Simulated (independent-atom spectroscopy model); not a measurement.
Calculated for a thin film: kinematic factor at the mean atomic weight, Rutherford cross section in the laboratory frame with L'Ecuyer screening, area = atoms × cross section. Energy loss, isotope splitting and nuclear resonances are left out, resolution is ideal, and atoms about as light as the ion give no peak. Conditions: 2 MeV ⁷Li ions, scattering angle 150°.

Task: Which composition gives this spectrum?

| energy (keV) | relative intensity |
| --- | --- |
| 1508 | 27.7 |
| 1550 | 100.0 |

In this model the signal per atom, relative to the largest, is 0.830 for the peak at 1508, 1.00 for the peak at 1550.

A. Nb₃Rh
B. Nb₃Rh₅
C. NbRh₃
D. NbRh

Result: C. Assignments: 1508 Nb, 1550 Rh. Intensity over signal per atom gives Nb 27.7/0.830 ≈ 33, Rh 100.0/1.00 ≈ 100, in the ratio 1 : 3.
